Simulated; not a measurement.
## LiHS: levels and charges under dearer methods

A database entry relaxed whole under r2SCAN at zero pressure (Pmc2_1, No. 26):

```
CELL_PARAMETERS angstrom
6.11193 0.00000 0.00000
0.00000 3.92829 0.00000
0.00000 0.00000 7.85344
ATOMIC_POSITIONS crystal
Li 0.25004 0.49816 0.74823
Li 0.74996 0.50184 0.24823
Li 0.74996 0.49816 0.74823
Li 0.25004 0.50184 0.24823
H 0.00000 0.99884 0.43375
H 0.00000 0.00116 0.93375
H 0.50000 0.12519 0.00036
H 0.50000 0.87481 0.50036
S 0.50000 0.46721 0.99935
S 0.50000 0.53279 0.49935
S 0.00000 0.00233 0.26269
S 0.00000 0.99767 0.76269
```

Its volume is 15.71 Å³ an atom, -0.6 % against the entry's 15.81, a cell as deposited in COD (2003).

Single points on this cell with plane-wave PAW DFT (r2SCAN 500 eV, hybrids 420 eV; fermi-dirac occupations of width 0.020 eV; no moments): r2SCAN on a 6×8×4 Γ-centred mesh; HSE06 on a 4×4×2 Γ-centred mesh; PBE0 on a 4×4×2 Γ-centred mesh.

Task: How do gap, pressure and charges move from level to level?

Result: The runs give:

```csv
level,"gap (eV), or kind",pressure (GPa),Bader charge of Li (e),Bader charge of H (e),Bader charge of S (e)
r2SCAN,3.99,0.0,+0.89,-0.04,-0.85
HSE06,4.70,0.1,+0.88,-0.03,-0.85
PBE0,5.42,0.0,+0.88,-0.03,-0.86
```

Under r2SCAN the gap is 3.99 eV, over mesh and band path. HSE06 moves it by +0.72 eV and PBE0 by +1.44 eV; PBE0 keeps its exact exchange at long range, which widens the gap over HSE06's by 0.72 eV on their common mesh.

Caveats: the relaxation kept the start's symmetry; HSE06 is read on its mesh and at the zone's corners, PBE0 on its mesh alone; hybrid pressures are good to a few tenths of a GPa; pressure is positive in compression.

Run times: 4 timed runs behind this (inputs of 12 atoms) took 54 s to 2 min of wall time each, on 4 threads of Intel Xeon Platinum 8488C (Sapphire Rapids). Launch command: `dft run input.yaml --threads 4 --pin off --max-ram 10240MiB --backend cpu --events-out ev --progress --plain --runs-dir out`. The hosts were shared, so the times are rough. The program was a development build.
